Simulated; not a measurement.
# Searching the electronic states of Ni3Sn4

How much does the result for Ni3Sn4 depend on the starting moments? The same cell is run from several starts. We look at Ni$_{3}$Sn$_{4}$: the coordinates of a database entry, unrelaxed (space group C2/m), with 7 atoms per cell. Source: COD entry 1538792.

Method: DFT PBE+U, PAW, plane waves, scalar-relativistic; U − J = 6.2 eV on Ni d.

## Step 1: The structure to begin with

The structure is monoclinic, space group C2/m (No. 12). Conventional cell: a = 12.223 Å, b = 4.061 Å, c = 5.187 Å, α = 90.00°, β = 103.78°, γ = 90.00°. Ni (site symmetry m) has 7 Sn at 2.50 to 2.78 Å and 3 Ni at 2.56 to 2.86 Å as nearest neighbours. Sn (site symmetry m) has 5 Ni at 2.50 to 2.78 Å as nearest neighbours. Ni (site symmetry 2/m) is surrounded by 6 Sn at 2.65 Å and 2 Ni at 2.86 Å. Sn (site symmetry m) has 5 Ni at 2.65 to 2.70 Å and 1 Sn at 2.81 Å as nearest neighbours.

As a file:

```cif
data_structure
_symmetry_space_group_name_H-M 'P 1'
_symmetry_Int_Tables_number 1
_cell_length_a 6.4400
_cell_length_b 6.4400
_cell_length_c 5.1870
_cell_angle_alpha 103.064
_cell_angle_beta 103.064
_cell_angle_gamma 36.757
_cell_volume 125.03
loop_
_atom_site_label
_atom_site_type_symbol
_atom_site_fract_x
_atom_site_fract_y
_atom_site_fract_z
_atom_site_occupancy
Ni1 Ni 0.22000 0.22000 0.35000 1
Ni2 Ni 0.78000 0.78000 0.65000 1
Sn1 Sn 0.18000 0.18000 0.80000 1
Sn2 Sn 0.82000 0.82000 0.20000 1
Ni3 Ni 0.00000 0.00000 0.00000 1
Sn3 Sn 0.42800 0.42800 0.67500 1
Sn4 Sn 0.57200 0.57200 0.32500 1
```

In tables a label like Sn7 counts atoms in the order of input.yaml; a structure file may count by element.

First come: parallel moments, plain SCF; opposed moments +--, plain SCF; no spin polarisation; spin on, no moments given (the program may seed its own), plain SCF. Further starts follow from what these give.

A plain SCF has the search for lower states switched off and ends at the first converged state. 

Site moments are integrals over atomic spheres and don't add up to the total.

## Step 2: Parallel moments, plain SCF

The input, input.yaml:

```yaml
crystal:
  lattice:
    - [6.1115, -2.0305, 0.0]
    - [6.1115, 2.0305, 0.0]
    - [-1.23551, 0.0, 5.03771]
  atoms:
    - { symbol: Ni, position: [0.22, 0.22, 0.35], spin: 2.0 }
    - { symbol: Ni, position: [0.78, 0.78, 0.65], spin: 2.0 }
    - { symbol: Sn, position: [0.18, 0.18, 0.8] }
    - { symbol: Sn, position: [0.82, 0.82, 0.2] }
    - { symbol: Ni, position: [0.0, 0.0, 0.0], spin: 2.0 }
    - { symbol: Sn, position: [0.428, 0.428, 0.675] }
    - { symbol: Sn, position: [0.572, 0.572, 0.325] }
magnetization:
  spin_polarized: true
hamiltonian:
  xc: pbe
  pseudopotentials: { kind: paw }
  hubbard: { sites: [{ species: Ni, l: d, u_eff: 6.2 }] }
basis:
  ecutwfc: 420
kpoints:
  mp_grid: { grid: [6, 6, 5] }
scf:
  occupations: { method: fermi_dirac, width: 0.05 }
  lower_state_search: "off"
output:
  forces: true
  stress: true
```

Command:

```sh
$ dft run input.yaml --threads 2 --pin off --max-ram 5120MiB --backend cpu --events-out ev --progress --plain --runs-dir out
```

Standard output (excerpt; [...] marks lines left out):

```text
Ni: projections on atomic orbitals take those of the free atom [Ne] 3s2 3p6 3d8 4s2, of charge +0.00 (hamiltonian.pseudopotentials.projection_atoms); the dataset's partial waves leave at most 1.6e-6 of an orbital's norm unspanned inside its sphere
Sn: projections on atomic orbitals take those of the free atom [Kr] 4d10 5s2 5p2, of charge +0.00 (hamiltonian.pseudopotentials.projection_atoms); the dataset's partial waves leave at most 5.0e-6 of an orbital's norm unspanned inside its sphere
[...]
Pseudopotentials: kind: paw
Pseudopotential: Ni, paw, valence charge 18, recommended cutoff 420 eV (normal), Ni.paw
Pseudopotential: Sn, paw, valence charge 14, recommended cutoff 420 eV (normal), Sn.paw
Functional definition: PBE
[...]
Crystal: 7 atoms, lattice volume = 125.030 Å³
Basis set: ecut = 420 eV, 2451 PW (Γ), exchange–correlation on 90×90×72 points (8 copies of the dense FFT grid, shifted against one another)
Bands: 70, of which v1, the nominal top of the filled ones, is band 55 counted from 1 (54 counted from 0)
Symmetry: 4 space group operations
Space group: C2/m (ITA 12), of the structure as read, at distance tolerance 5.0e-5 Å
Magnetic group: BNS 12.58 (UNI 65), of the structure as read, at distance tolerance 5.0e-5 Å
k-points: 55 of 180
[...]
Starting moments: Σ|m| = 6 μB on 3 of 7 sites
[...]
SCF iter   1: F=—  HF=-41611.301068 eV  |F-HF|=—  |Δ(HF+E_count)|=         —  Δρ=2.14e-1 (↑3.26e-2 ↓2.14e-1)  dr2=4.56e1  dr2_m=1.63e1  M=0.621 μB ∫|m|=1.225 μB  β_m=0.30  ethr=3.10e-3  ⟨swp⟩=6.6  Hψ=30765  notcnv=0  defer=120
[...]
WARN: the starting moments were not kept: the SCF closed with an absolute magnetisation of 1.4e-5 μB, where they sum to 6 μB in size (3 sites). That is at most 0.1 of that sum. Measured as dr2_m measures the in/out step, that magnetisation stands 1.0e-10 eV from none, at or under the [...]
the last iteration of the SCF fills more bands at one k-point than at another: 52 at σ=↑ k=42 and 56 at σ=↑ k=3; 52 at σ=↓ k=42 and 56 at σ=↓ k=3 (a band counts as filled where it holds over half of its capacity, the bands of one level by their mean; [...]
SCF converged after 18 iterations
Magnetization: 0.0000 μB (55.0000 up, 55.0000 down)
Absolute magnetization: 0.0000 μB (∫|ρ↑−ρ↓|, with the PAW one-centre terms)
Spin contamination: 0.0000 ħ² per cell (⟨S²⟩ above its minimum at these occupations)
[...]
Free energy (F): -41609.266584 eV
[...]
E sigma→0 (E₀):  -41609.256610 eV
Entropy (-TS):   -0.019949 eV (-2.850 meV/atom)
Fermi energy:    14.102553 eV
[...]
--- Forces (eV/Å), atoms counted from 1 ---
  atom   1  Ni    -0.28391198    -0.00000000    -0.97386298
  atom   2  Ni     0.28391198     0.00000000     0.97386298
  atom   3  Sn    -1.08742143     0.00000000     1.11051986
  atom   4  Sn     1.08742143    -0.00000000    -1.11051986
  atom   5  Ni     0.00000000     0.00000000     0.00000000
  atom   6  Sn    -0.15459632     0.00000000     0.85432094
  atom   7  Sn     0.15459632    -0.00000000    -0.85432094
[...]
--- Stress (GPa, compression-positive) ---
        2.998532      -0.000000      -2.748067
       -0.000000       4.028122       0.000000
       -2.748067       0.000000       5.133376
  P = ⅓ Tr σ = 4.0533 GPa (40.533 kbar)
Occupation matrices written to <dir>
```

It took 57 s on 2 threads of Arm Neoverse V1, shared host; peak memory 1.1 GiB.

End: non-magnetic, no gap on the k-mesh.

## Step 3: Opposed moments +--, plain SCF

input.yaml: that of step 2 with these lines changed.

```diff
@@ -7,6 +7,6 @@
     - { symbol: Ni, position: [0.22, 0.22, 0.35], spin: 2.0 }
-    - { symbol: Ni, position: [0.78, 0.78, 0.65], spin: 2.0 }
+    - { symbol: Ni, position: [0.78, 0.78, 0.65], spin: -2.0 }
     - { symbol: Sn, position: [0.18, 0.18, 0.8] }
     - { symbol: Sn, position: [0.82, 0.82, 0.2] }
-    - { symbol: Ni, position: [0.0, 0.0, 0.0], spin: 2.0 }
+    - { symbol: Ni, position: [0.0, 0.0, 0.0], spin: -2.0 }
     - { symbol: Sn, position: [0.428, 0.428, 0.675] }
```

Command:

```sh
$ dft run input.yaml --threads 2 --pin off --max-ram 5120MiB --backend cpu --events-out ev --progress --plain --runs-dir out
```

Standard output (excerpt; [...] marks lines left out):

```text
[... 14 lines as in an earlier run ...]
Symmetry: 2 space group operations
Space group: Cm (ITA 8), of the structure as read, at distance tolerance 5.0e-5 Å
Magnetic group: BNS 8.32 (UNI 39), of the structure as read, at distance tolerance 5.0e-5 Å
k-points: 55 of 180 (time reversal used)
[... 6 lines as in an earlier run ...]
Starting moments: Σ|m| = 6 μB on 3 of 7 sites
[... 2 lines as in an earlier run ...]
SCF iter   1: F=—  HF=-41611.336322 eV  |F-HF|=—  |Δ(HF+E_count)|=         —  Δρ=1.75e-1 (↑1.75e-1 ↓1.24e-1)  dr2=4.51e1  dr2_m=1.60e1  M=-0.177 μB ∫|m|=1.226 μB  β_m=0.30  ethr=3.10e-3  ⟨swp⟩=5.7  Hψ=29357  notcnv=0  defer=260
[...]
[... 1 line as in an earlier run ...]
[...]
[... 1 line as in an earlier run ...]
[...]
SCF iter  20: F=-41609.266584 eV  HF=-41609.266584 eV  |F-HF|=4.79e-9  |Δ(HF+E_count)|=   6.39e-9  Δρ=1.50e-6 (↑1.26e-6 ↓1.50e-6)  dr2=6.81e-9  dr2_m=6.75e-11  M=-0.000 μB ∫|m|=0.000 μB  ethr=6.76e-11  ⟨swp⟩=2.0  Hψ=21653  notcnv=0
WARN: the starting moments were not kept: the SCF closed with an absolute magnetisation of 1.2e-5 μB, where they sum to 6 μB in size (3 sites). That is at most 0.1 of that sum. Measured as dr2_m measures the in/out step, that magnetisation stands 7.9e-11 eV from none, at or under the [...]
[... 1 line as in an earlier run ...]
[...]
SCF converged after 20 iterations
Magnetization: -0.0000 μB (55.0000 up, 55.0000 down)
Absolute magnetization: 0.0000 μB (∫|ρ↑−ρ↓|, with the PAW one-centre terms)
Spin contamination: 0.0000 ħ² per cell (⟨S²⟩ above its minimum at these occupations)
[...]
Free energy (F): -41609.266584 eV
[...]
E sigma→0 (E₀):  -41609.256610 eV
Entropy (-TS):   -0.019949 eV (-2.850 meV/atom)
Fermi energy:    14.102561 eV
[... 31 lines left out: energy terms, forces, stress ...]
Occupation matrices written to <dir>
```

Wall time 1.8 min (2 threads of Arm Neoverse V1, shared host); peak memory 1.1 GiB.

The run ends in the same state as step 2 (non-magnetic); it took 20 iterations.

## Step 4: No spin polarisation

The input, input.yaml:

```yaml
crystal:
  lattice:
    - [6.1115, -2.0305, 0.0]
    - [6.1115, 2.0305, 0.0]
    - [-1.23551, 0.0, 5.03771]
  atoms:
    - { symbol: Ni, position: [0.22, 0.22, 0.35] }
    - { symbol: Ni, position: [0.78, 0.78, 0.65] }
    - { symbol: Sn, position: [0.18, 0.18, 0.8] }
    - { symbol: Sn, position: [0.82, 0.82, 0.2] }
    - { symbol: Ni, position: [0.0, 0.0, 0.0] }
    - { symbol: Sn, position: [0.428, 0.428, 0.675] }
    - { symbol: Sn, position: [0.572, 0.572, 0.325] }
hamiltonian:
  xc: pbe
  pseudopotentials: { kind: paw }
  hubbard: { sites: [{ species: Ni, l: d, u_eff: 6.2 }] }
basis:
  ecutwfc: 420
kpoints:
  mp_grid: { grid: [6, 6, 5] }
scf:
  occupations: { method: fermi_dirac, width: 0.05 }
  lower_state_search: "off"
output:
  forces: true
  stress: true
  write_density: true
  write_potential: true
  elf: true
  volumetric_format: npy
```

Command:

```sh
$ dft run input.yaml --threads 2 --pin off --max-ram 5120MiB --backend cpu --events-out ev --progress --plain --runs-dir out
```

Standard output (excerpt; [...] marks lines left out):

```text
[... 13 lines as in an earlier run ...]
Bands: 66, of which v1, the nominal top of the filled ones, is band 55 counted from 1 (54 counted from 0)
[... 8 lines as in an earlier run ...]
[...]
[... 2 lines as in an earlier run ...]
SCF iter   1: F=—  HF=-41618.323180 eV  |F-HF|=—  |Δ(HF+E_count)|=         —  Δρ=2.17e-1  dr2=5.71e1  ethr=3.10e-3  ⟨swp⟩=5.9  Hψ=13496  notcnv=0  defer=34
[...]
SCF iter  13: F=-41609.266584 eV  HF=-41609.266584 eV  |F-HF|=3.57e-8  |Δ(HF+E_count)|=   3.22e-7  Δρ=8.57e-6  dr2=8.96e-8  ethr=9.09e-11  ⟨swp⟩=15.6  Hψ=30486  notcnv=0
the last iteration of the SCF fills more bands at one k-point than at another: 52 at k=42 and 56 at k=3 (a band counts as filled where it holds over half of its capacity, the bands of one level by their mean; [...]
SCF converged after 13 iterations
Free energy (F): -41609.266584 eV
[...]
E sigma→0 (E₀):  -41609.256610 eV
Entropy (-TS):   -0.019949 eV (-2.850 meV/atom)
Fermi energy:    14.102539 eV
[... 36 lines left out: energy terms, forces, stress, bands ...]
Occupation matrices written to <dir>
```

Run time: 29 s. Hardware: 2 threads of Arm Neoverse V1, shared host; peak memory 0.89 GiB.

This is the state of step 2 again (non-magnetic), after 13 iterations.

## Step 5: Spin on, no moments given (the program may seed its own), plain SCF

input.yaml: that of step 4 with these lines changed.

```diff
@@ -31 +31,3 @@
   volumetric_format: npy
+magnetization:
+  spin_polarized: true
```

Command:

```sh
$ dft run input.yaml --threads 2 --pin off --max-ram 5120MiB --backend cpu --events-out ev --progress --plain --runs-dir out
```

Standard output (excerpt; [...] marks lines left out):

```text
[... 22 lines as in an earlier run ...]
[...]
[... 2 lines as in an earlier run ...]
SCF iter   1: F=—  HF=-41618.329387 eV  |F-HF|=—  |Δ(HF+E_count)|=         —  Δρ=1.08e-1 (↑1.08e-1 ↓1.08e-1)  dr2=5.71e1  dr2_m=0.00e0  M=0.000 μB ∫|m|=0.000 μB  β_m=0.30  ethr=3.10e-3  ⟨swp⟩=5.9  Hψ=13502  notcnv=0  defer=34
[...]
[... 1 line as in an earlier run ...]
[...]
SCF iter  21: F=-41609.266584 eV  HF=-41609.266584 eV  |F-HF|=1.64e-8  |Δ(HF+E_count)|=   9.48e-8  Δρ=2.41e-6 (↑2.41e-6 ↓2.41e-6)  dr2=3.78e-8  dr2_m=0.00e0  M=0.000 μB ∫|m|=0.000 μB  ethr=9.09e-11  ⟨swp⟩=13.0  Hψ=28689  notcnv=0
[... 1 line as in an earlier run ...]
[...]
SCF converged after 21 iterations
Magnetization: 0.0000 μB (55.0000 up, 55.0000 down)
Absolute magnetization: 0.0000 μB (∫|ρ↑−ρ↓|)
Spin contamination: 0.0000 ħ² per cell (⟨S²⟩ above its minimum at these occupations)
Per-site moments (μB) at R_I (Å): [(0.0, 1.0296784710882003), (0.0, 1.0296784710881999), (0.0, 1.0296784710882003), (0.0, 1.0296784710881999), (0.0, 1.0916946574011945), (0.0, 1.0939040738330295), (0.0, 1.0939040738330297)]
Free energy (F): -41609.266584 eV
[...]
E sigma→0 (E₀):  -41609.256610 eV
Entropy (-TS):   -0.019949 eV (-2.850 meV/atom)
Fermi energy:    14.102546 eV
[... 36 lines left out: energy terms, forces, stress, bands ...]
Occupation matrices written to <dir>
```

Wall time 53 s (2 threads of Arm Neoverse V1, shared host); peak memory 1.1 GiB.

Nothing new: the 21 iterations lead to the state found in step 2 (non-magnetic).

## Step 6: Parallel moments scaled by 1.5, plain SCF

The input, input.yaml:

```yaml
crystal:
  lattice:
    - [6.1115, -2.0305, 0.0]
    - [6.1115, 2.0305, 0.0]
    - [-1.23551, 0.0, 5.03771]
  atoms:
    - { symbol: Ni, position: [0.22, 0.22, 0.35], spin: 3.0 }
    - { symbol: Ni, position: [0.78, 0.78, 0.65], spin: 3.0 }
    - { symbol: Sn, position: [0.18, 0.18, 0.8] }
    - { symbol: Sn, position: [0.82, 0.82, 0.2] }
    - { symbol: Ni, position: [0.0, 0.0, 0.0], spin: 3.0 }
    - { symbol: Sn, position: [0.428, 0.428, 0.675] }
    - { symbol: Sn, position: [0.572, 0.572, 0.325] }
magnetization:
  spin_polarized: true
hamiltonian:
  xc: pbe
  pseudopotentials: { kind: paw }
  hubbard: { sites: [{ species: Ni, l: d, u_eff: 6.2 }] }
basis:
  ecutwfc: 420
kpoints:
  mp_grid: { grid: [6, 6, 5] }
scf:
  occupations: { method: fermi_dirac, width: 0.05 }
  lower_state_search: "off"
output:
  forces: true
  stress: true
```

Command:

```sh
$ dft run input.yaml --threads 2 --pin off --max-ram 5120MiB --backend cpu --events-out ev --progress --plain --runs-dir out
```

Standard output (excerpt; [...] marks lines left out):

```text
[... 13 lines as in an earlier run ...]
Bands: 72, of which v1, the nominal top of the filled ones, is band 55 counted from 1 (54 counted from 0)
[... 10 lines as in an earlier run ...]
Starting moments: Σ|m| = 9 μB on 3 of 7 sites
[... 2 lines as in an earlier run ...]
SCF iter   1: F=—  HF=-41604.782370 eV  |F-HF|=—  |Δ(HF+E_count)|=         —  Δρ=2.51e-1 (↑8.86e-2 ↓2.51e-1)  dr2=3.61e1  dr2_m=3.25e1  M=1.210 μB ∫|m|=1.879 μB  β_m=0.30  ethr=3.10e-3  ⟨swp⟩=7.7  Hψ=33778  notcnv=0  defer=95
[...]
[... 1 line as in an earlier run ...]
[...]
spin-set hold released at iteration 11 (site moments contracting): the magnetisation degrees of freedom join the quasi-Newton model from the next iteration; the mixer history was flushed
[...]
SCF iter  25: F=-41609.266584 eV  HF=-41609.266584 eV  |F-HF|=6.40e-10  |Δ(HF+E_count)|=  6.69e-10  Δρ=5.20e-7 (↑4.63e-7 ↓5.20e-7)  dr2=9.25e-10  dr2_m=4.12e-11  M=0.000 μB ∫|m|=0.000 μB  ethr=1.07e-11  ⟨swp⟩=1.9  Hψ=17776  notcnv=0
WARN: the starting moments were not kept: the SCF closed with an absolute magnetisation of 8.9e-6 μB, where they sum to 9 μB in size (3 sites). That is at most 0.1 of that sum. Measured as dr2_m measures the in/out step, that magnetisation stands 6.1e-11 eV from none, at or under the [...]
[... 1 line as in an earlier run ...]
[...]
SCF converged after 25 iterations
Magnetization: 0.0000 μB (55.0000 up, 55.0000 down)
Absolute magnetization: 0.0000 μB (∫|ρ↑−ρ↓|, with the PAW one-centre terms)
Spin contamination: 0.0000 ħ² per cell (⟨S²⟩ above its minimum at these occupations)
[...]
Free energy (F): -41609.266584 eV
[...]
E sigma→0 (E₀):  -41609.256610 eV
Entropy (-TS):   -0.019949 eV (-2.850 meV/atom)
Fermi energy:    14.102556 eV
[... 31 lines left out: energy terms, forces, stress ...]
Occupation matrices written to <dir>
```

Wall time 79 s (2 threads of Arm Neoverse V1, shared host); peak memory 1.2 GiB.

The run ends in the same state as step 2 (non-magnetic); it took 25 iterations.

## Step 7: Comparing the starts

```csv
step,iterations,state,moments of Ni1 Ni2 Ni5 (μB),total (μB),gap (eV),pressure (GPa),above lowest (meV/atom)
2,18,1,0.00 0.00 0.00,0.00,none,4.1,0.0
3,20,1,0.00 0.00 0.00,0.00,none,4.1,0.0
4,13,1,0.00 0.00 0.00,0.00,none,4.1,0.0
5,21,1,0.00 0.00 0.00,0.00,none,4.1,0.0
6,25,1,0.00 0.00 0.00,0.00,none,4.1,0.0
```

States are numbered from the lowest. Starts by step: 2 parallel moments, plain SCF; 3 opposed moments +--, plain SCF; 4 no spin polarisation; 5 spin on, no moments given (the program may seed its own), plain SCF; 6 parallel moments scaled by 1.5, plain SCF.

The 5 runs of this session took 5.5 min in all, from 29 s to 1.8 min each.

Decimal logarithm of the largest residual (eV) by iteration, counted through all cycles of a run:

| iteration | step 2 | step 3 | step 4 | step 5 | step 6 |
| --- | --- | --- | --- | --- | --- |
| 1 | 1.7 | 1.7 | 1.8 | 1.8 | 1.6 |
| 2 | 1.1 | 1.0 | 1.1 | 0.8 | 1.1 |
| 3 | 0.9 | 0.9 | 0.9 | 0.7 | 0.9 |
| 4 | 1.6 | 1.6 | 0.5 | 0.2 | 1.2 |
| 5 | -0.1 | 0.0 | 0.1 | 0.4 | 0.4 |
| 8 | -1.7 | -1.1 | -1.7 | 0.2 | 0.1 |
| 10 | -2.8 | -2.7 | -3.6 | 0.5 | -0.3 |
| 12 | -5.0 | -2.9 | -5.3 | -1.6 | -0.6 |
| 14 | -5.0 | -3.9 | - | -2.5 | -1.0 |
| 16 | -6.6 | -5.3 | - | -4.1 | -2.1 |
| 18 | -8.0 | -6.7 | - | -5.0 | -2.6 |
| 21 | - | - | - | -7.4 | -5.7 |
| 23 | - | - | - | - | -7.3 |
| 25 | - | - | - | - | -9.0 |

## Step 8: What came out

```
         quantity                    value
  distinct states  1 from 5 converged runs
     lowest state             non-magnetic
     total moment         0.00 μB per cell
gap on the k-mesh                     none
         pressure                  4.1 GPa
    largest force               1.554 eV/Å
```

5 runs converged, all to one state. Spin polarisation gains nothing here: every starting moment dies out. A lower state than any found can't be excluded. Forces or pressure are large in this cell, so the entry is far from the computed equilibrium and may be faulty or of a sample under other conditions, or the chosen U doesn't suit it.
